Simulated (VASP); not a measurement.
# LaScO3 (Pnma) in VASP: a series of runs

LaScO3 is run at these levels: LDA; tasks: single point, relaxation of cell and atoms.

Program: VASP 6.6.1. These are calculated values, not measurements. Logs are shortened: lines on timing, memory, paths and dates and some standing lists are left out, and cuts for length are marked.

## (1) The cell of the first run

The structure is orthorhombic, space group Pnma (No. 62). Conventional cell: a = 5.710 Å, b = 7.961 Å, c = 5.595 Å, α = 90.00°, β = 90.00°, γ = 90.00°. La (site symmetry m) has 8 O at 2.35 to 2.84 Å within 3.1 Å. Sc (site symmetry -1) has 6 O at 2.07 to 2.08 Å within 2.7 Å. O (site symmetry m) has 2 Sc at 2.07 Å and 2 La at 2.35 to 2.49 Å within 2.7 Å. O (site symmetry 1) has 2 Sc at 2.07 to 2.08 Å and 2 La at 2.38 to 2.65 Å within 2.7 Å.

## (2) Single point, LDA

Contents of INCAR:

```
PREC = Accurate
ENCUT = 600
EDIFF = 1E-6
ISMEAR = 0
SIGMA = 0.01
LREAL = F
LASPH = T
NELM = 200
ALGO = Normal
ISIF = 2
LWAVE = F
LCHARG = T
LELF = T
LVHAR = T
NBANDS = 96
GGA_COMPAT = F
LMAXMIX = 6
```

Contents of KPOINTS:

```
regular mesh
0
Gamma
  3 2 3
```

Contents of POSCAR:

```
LaScO3
1.0
    5.7104305782      0.0000000000      0.0000000000
    0.0000000000      7.9611405343      0.0000000000
    0.0000000000      0.0000000000      5.5951195435
La Sc O
4 4 12
Direct
    0.4542535932      0.2500000000      0.4887201493
    0.5457464068      0.7500000000      0.5112798507
    0.0457464068      0.7500000000      0.9887201493
    0.9542535932      0.2500000000      0.0112798507
    0.0000000000      0.5000000000      0.5000000000
    0.0000000000      0.0000000000      0.5000000000
    0.5000000000      0.5000000000      0.0000000000
    0.5000000000      0.0000000000      0.0000000000
    0.0323365214      0.2500000000      0.5985344341
    0.9676634786      0.7500000000      0.4014655659
    0.4676634786      0.7500000000      0.0985344341
    0.5323365214      0.2500000000      0.9014655659
    0.2043585814      0.4474555241      0.2045494936
    0.7956414186      0.9474555241      0.7954505064
    0.2956414186      0.5525444759      0.7045494936
    0.7043585814      0.0525444759      0.2954505064
    0.7956414186      0.5525444759      0.7954505064
    0.2043585814      0.0525444759      0.2045494936
    0.7043585814      0.4474555241      0.2954505064
    0.2956414186      0.9474555241      0.7045494936
```

Potentials or basis: VASP PAW LDA potentials, release 64 (La, Sc_sv, O).

On the command line:

```sh
$ cat potpaw_LDA.64/La/POTCAR potpaw_LDA.64/Sc_sv/POTCAR potpaw_LDA.64/O/POTCAR > POTCAR
$ mpirun -np 1 vasp_std > vasp.out
```

OUTCAR:

```text
PREC = Accurate
   ENCUT = 600
   EDIFF = 1E-6
   ISMEAR = 0
   LREAL = F
   LASPH = T
   NELM = 200
   ISIF = 2

 ion  position               nearest neighbor table
   1  0.454  0.250  0.489-  12 2.35  16 2.38  19 2.38   9 2.49  18 2.65  13 2.65   5 3.27   6 3.27
                             7 3.39   8 3.39   7 3.49   8 3.49
   2  0.546  0.750  0.511-  11 2.35  15 2.38  20 2.38  10 2.49  17 2.65  14 2.65   5 3.27   6 3.27
                             7 3.39   8 3.39   7 3.49   8 3.49
   3  0.046  0.750  0.989-  10 2.35  14 2.38  17 2.38  11 2.49  15 2.65  20 2.65   7 3.27   8 3.27
                             5 3.39   6 3.39   5 3.49   6 3.49
   4  0.954  0.250  0.011-   9 2.35  13 2.38  18 2.38  12 2.49  16 2.65  19 2.65   7 3.27   8 3.27
                             5 3.39   6 3.39   5 3.49   6 3.49
   5  0.000  0.500  0.500-  13 2.07  17 2.07   9 2.07  10 2.07  15 2.08  19 2.08   1 3.27   2 3.27
                             3 3.39   4 3.39   4 3.49   3 3.49
   6  0.000  0.000  0.500-  14 2.07  18 2.07   9 2.07  10 2.07  16 2.08  20 2.08   1 3.27   2 3.27
                             3 3.39   4 3.39   4 3.49   3 3.49
   7  0.500  0.500  0.000-  15 2.07  19 2.07  11 2.07  12 2.07  17 2.08  13 2.08   3 3.27   4 3.27
                             1 3.39   2 3.39   2 3.49   1 3.49
   8  0.500  0.000  0.000-  16 2.07  20 2.07  11 2.07  12 2.07  18 2.08  14 2.08   3 3.27   4 3.27
                             1 3.39   2 3.39   2 3.49   1 3.49
   9  0.032  0.250  0.599-   5 2.07   6 2.07   4 2.35   1 2.49
  10  0.968  0.750  0.401-   5 2.07   6 2.07   3 2.35   2 2.49
  11  0.468  0.750  0.099-   7 2.07   8 2.07   2 2.35   3 2.49
  12  0.532  0.250  0.901-   7 2.07   8 2.07   1 2.35   4 2.49
  13  0.204  0.447  0.205-   5 2.07   7 2.08   4 2.38   1 2.65
  14  0.796  0.947  0.795-   6 2.07   8 2.08   3 2.38   2 2.65
  15  0.296  0.553  0.705-   7 2.07   5 2.08   2 2.38   3 2.65
  16  0.704  0.053  0.295-   8 2.07   6 2.08   1 2.38   4 2.65
  17  0.796  0.553  0.795-   5 2.07   7 2.08   3 2.38   2 2.65
  18  0.204  0.053  0.205-   6 2.07   8 2.08   4 2.38   1 2.65
  19  0.704  0.447  0.295-   7 2.07   5 2.08   1 2.38   4 2.65
  20  0.296  0.947  0.705-   8 2.07   6 2.08   2 2.38   3 2.65

  LATTYP: Found a simple orthorhombic cell.
 ALAT       =     5.5951195435
 B/A-ratio  =     1.0206092173
 C/A-ratio  =     1.4228722858

  Lattice vectors:

 A1 = (   0.0000000000,   0.0000000000,   5.5951195435)
 A2 = (   5.7104305782,   0.0000000000,   0.0000000000)
 A3 = (   0.0000000000,   7.9611405343,   0.0000000000)

Analysis of symmetry for initial positions (statically):
=====================================================================
 Subroutine PRICEL returns:
 Original cell was already a primitive cell.

 Routine SETGRP: Setting up the symmetry group for a
 simple orthorhombic supercell.

 Subroutine GETGRP returns: Found  8 space group operations
 (whereof  2 operations were pure point group operations)
 out of a pool of  8 trial point group operations.

The static configuration has the point symmetry S_2 .
 The point group associated with its full space group is D_2h.

Analysis of symmetry for dynamics (positions and initial velocities):
=====================================================================
 Subroutine PRICEL returns:
 Original cell was already a primitive cell.

 Routine SETGRP: Setting up the symmetry group for a
 simple orthorhombic supercell.

 Subroutine GETGRP returns: Found  8 space group operations
 (whereof  2 operations were pure point group operations)
 out of a pool of  8 trial point group operations.

The dynamic configuration has the point symmetry S_2 .
 The point group associated with its full space group is D_2h.

 Subroutine INISYM returns: Found  8 space group operations
 (whereof  2 operations are pure point group operations),
 and found     1 'primitive' translations

----------------------------------------------------------------------------------------

                                     Primitive cell

  volume of cell :     254.3628

  direct lattice vectors                    reciprocal lattice vectors
     5.710430578  0.000000000  0.000000000     0.175118143  0.000000000  0.000000000
     0.000000000  7.961140534  0.000000000     0.000000000  0.125610143  0.000000000
     0.000000000  0.000000000  5.595119544     0.000000000  0.000000000  0.178727191
[... 50 lines left out ...]

 KPOINTS: regular mesh

Automatic generation of k-mesh.
 Grid dimensions read from file:
 generate k-points for:    3    2    3

 Generating k-lattice:

  Cartesian coordinates                     Fractional coordinates (reciprocal lattice)
     0.058372714  0.000000000  0.000000000     0.333333333  0.000000000  0.000000000
     0.000000000  0.062805071  0.000000000     0.000000000  0.500000000  0.000000000
     0.000000000  0.000000000  0.059575730     0.000000000  0.000000000  0.333333333

  Length of vectors
     0.058372714  0.062805071  0.059575730

  Shift w.r.t. Gamma in fractional coordinates (k-lattice)
     0.000000000  0.000000000  0.000000000

 Subroutine IBZKPT returns following result:
 ===========================================

 Found      8 irreducible k-points:

 Following reciprocal coordinates:
            Coordinates               Weight
  0.000000  0.000000  0.000000      1.000000
  0.333333  0.000000  0.000000      2.000000
  0.000000  0.500000  0.000000      1.000000
  0.333333  0.500000  0.000000      2.000000
  0.000000  0.000000  0.333333      2.000000
  0.333333  0.000000  0.333333      4.000000
  0.000000  0.500000  0.333333      2.000000
  0.333333  0.500000  0.333333      4.000000
   k-points           NKPTS =      8   k-points in BZ     NKDIM =      8   number of bands    NBANDS=     96
   number of dos      NEDOS =    301   number of ions     NIONS =     20
   total plane-waves  NPLWV = 147456
   dimension x,y,z NGX =    48 NGY =   64 NGZ =   48
   dimension x,y,z NGXF=    96 NGYF=  128 NGZF=   96
   ions per type =               4   4  12
   NGX,Y,Z   is equivalent  to a cutoff of  13.97, 13.36, 14.26 a.u.
   NGXF,Y,Z  is equivalent  to a cutoff of  27.95, 26.73, 28.52 a.u.
 SYSTEM =  unknown system
   PREC   = accura    normal or accurate (medium, high low for compatibility)
   ISTART =      0    job   : 0-new  1-cont  2-samecut
   ICHARG =      2    charge: 1-file 2-atom 10-const
   ISPIN  =      1    spin polarized calculation?
   LNONCOLLINEAR =      F non collinear calculations
   LSORBIT =      F    spin-orbit coupling
   LASPH  =      T    aspherical Exc in radial PAW
   ENCUT  =  600.0 eV  44.10 Ry    6.64 a.u.  11.41 15.90 11.17*2*pi/ulx,y,z
   NELM   =    200;   NELMIN=  2; NELMDL= -5     # of ELM steps
   EDIFF  = 0.1E-05   stopping-criterion for ELM
   LREAL  =      F    real-space projection
   EDIFFG = 0.1E-04   stopping-criterion for IOM
   NSW    =      0    number of steps for IOM
   IBRION =     -1    ionic relax: 0-MD 1-quasi-New 2-CG
   NFREE  =      0    steps in history (QN), initial steepest desc. (CG)
   ISIF   =      2    stress and relaxation
   ISYM   =      2    0-nonsym 1-usesym 2-fastsym
   POTIM  = 0.5000    time-step for ionic-motion
   TEBEG  =    0.0;   TEEND  =   0.0 temperature during run
   PSTRESS=    0.0 pullay stress
   NELECT =     160.0000    total number of electrons
   NUPDOWN=      -1.0000    fix difference up-down
   EMIN   =  10.00;   EMAX   =-10.00  energy-range for DOS
   EFERMI =   0.00;   METHOD = LEGACY
   ISMEAR =     0;   SIGMA  =   0.01  broadening in eV -4-tet -1-fermi 0-gaus
   EFERMI_NEDOS =   21; number of points for ismear=-14 and -15
   IALGO  =     38    algorithm
   IMIX   =      4    mixing-type and parameters
     AMIX     =   0.40;   BMIX     =  1.00
     AMIX_MAG =   1.60;   BMIX_MAG =  1.00
  volume/ion in A,a.u.               =      12.72        85.83
  Fermi-wavevector in a.u.,A,eV,Ry     =   1.402696  2.650712 26.770237  1.967557
  Thomas-Fermi vector in A             =   2.525432
   LORBIT       =      0    0 simple, 1 ext, 2 COOP (PROOUT), +10 PAW based schemes
   GGA     = CA    functional components
   LHFCALC =     F    Hartree Fock is set to
   AEXX    =    0.0000 exact exchange contribution
   IVDW    =     0    specifies the selected vdW correction
   LEPSILON=     F    determine dielectric tensor
   LRPA    =     F    only Hartree local field effects (RPA)
 non-spin polarized calculation
 Gauss-broadening in eV      SIGMA  =   0.01
  energy-cutoff  :      600.00
  volume of cell :      254.36
 maximum number of plane-waves:      8526
 NGX is ok and might be reduce to    48
   NGX = 23   NGY = 31   NGZ = 23

 number of electron     159.9999989 magnetization

 Free energy of the ion-electron system (eV)
  ---------------------------------------------------
  ext. energy  EPLUGINS =         0.00000000
  ---------------------------------------------------
  free energy    TOTEN  =      -191.08164048 eV

  energy without entropy =     -191.08164048  energy(sigma->0) =     -191.08164048

 E-fermi :   5.4015     XC(G=0): -11.7931

 val. band max:        5.2372730208   @ k =   0.0000   0.0000   0.0000
 cond. band min:       9.1100543520   @ k =   0.0000   0.0000   0.0000
 fundamental gap:      3.8727813312
 Fermi energy:         5.4014865109

 k-point     1 :       0.0000    0.0000    0.0000
  band No.  band energies     occupation
      1     -40.6973      2.00000
      2     -40.6933      2.00000
      3     -40.6898      2.00000
      4     -40.6859      2.00000
      5     -24.2884      2.00000
      6     -24.2512      2.00000
[... 749 lines left out ...]
     91      10.3219      0.00000
     92      10.3251      0.00000
 [bands above 92 left out]

------------------------ aborting loop because EDIFF is reached ----------------------------------------

  FORCE on cell =-STRESS in cart. coord.  units (eV):
  Direction    XX          YY          ZZ          XY          YZ          ZX
  --------------------------------------------------------------------------------------
  -------------------------------------------------------------------------------------
  Total        0.9375825      0.9578702      1.0110932      0.0000000      0.0000000     -0.0000000
  in kB        5.9056344      6.0334221      6.3686629      0.0000000      0.0000000     -0.0000000
  external PRESSURE =       6.1025731 kB  Pullay stress =       0.0000000 kB

 VOLUME and BASIS-vectors are now :
 -----------------------------------------------------------------------------
  energy-cutoff  :      600.00
  volume of cell :      254.36
      direct lattice vectors                 reciprocal lattice vectors
     5.710430578  0.000000000  0.000000000     0.175118143  0.000000000  0.000000000
     0.000000000  7.961140534  0.000000000     0.000000000  0.125610143  0.000000000
     0.000000000  0.000000000  5.595119544     0.000000000  0.000000000  0.178727191

 POSITION                                       TOTAL-FORCE (eV/Angst)
 -----------------------------------------------------------------------------------
      2.59398      1.99029      2.73445         0.007131      0.000000      0.001089
      3.11645      5.97086      2.86067        -0.007131      0.000000     -0.001089
      0.26123      5.97086      5.53201        -0.007131     -0.000000      0.001089
      5.44920      1.99029      0.06311         0.007131     -0.000000     -0.001089
      0.00000      3.98057      2.79756         0.000000      0.000000     -0.000000
      0.00000      0.00000      2.79756         0.000000      0.000000     -0.000000
[... 12 lines left out ...]
      4.02219      3.56226      1.65308        -0.016130     -0.031492      0.024520
      1.68824      7.54283      3.94204         0.016130     -0.031492     -0.024520
 -----------------------------------------------------------------------------------
    total drift:                                0.000000      0.000000     -0.000000

  FREE ENERGIE OF THE ION-ELECTRON SYSTEM (eV)
  ---------------------------------------------------
  free  energy   TOTEN  =      -191.0816404850 eV

  energy  without entropy=     -191.0816404850  energy(sigma->0) =     -191.08164048
```

Run time: 6.8 min. Hardware: 1 thread of AMD EPYC 9R45 (Zen 5), shared host; peak memory 0.38 GiB.

Results:

* Free energy: -191.0816 eV
* Pressure: 0.6 GPa
* Largest force: 0.043 eV/Å
* Band gap on the k mesh: 3.87 eV

Forces on the atoms (eV/Å):
```
La   0.007  0.000  0.001
La  -0.007  0.000 -0.001
La  -0.007  0.000  0.001
La   0.007  0.000 -0.001
Sc   0.000  0.000  0.000
Sc   0.000  0.000  0.000
Sc   0.000  0.000  0.000
Sc   0.000  0.000  0.000
O    0.011  0.000  0.041
O   -0.011  0.000 -0.041
O   -0.011  0.000  0.041
O    0.011  0.000 -0.041
O   -0.016 -0.031 -0.025
O    0.016 -0.031  0.025
O    0.016  0.031 -0.025
O   -0.016  0.031  0.025
O    0.016  0.031  0.025
O   -0.016  0.031 -0.025
O   -0.016 -0.031  0.025
O    0.016 -0.031 -0.025
```

Levels at points of the mesh, in eV from the valence-band top:
| k point | band 78 | band 79 | band 80 | band 81 | band 82 | band 83 |
| --- | --- | --- | --- | --- | --- | --- |
| (0.00, 0.00, 0.00) | -0.16 | -0.03 | 0.00 | 3.87 | 4.18 | 4.29 |
| (0.00, 0.50, 0.00) | -0.25 | -0.18 | -0.18 | 4.22 | 4.22 | 4.61 |

Caveat: spin-orbit coupling is left out, which moves the levels of the heavy elements; an odd mesh through Γ misses points on the zone boundary, where band edges can lie.

(Continued in part 2 of 2.)
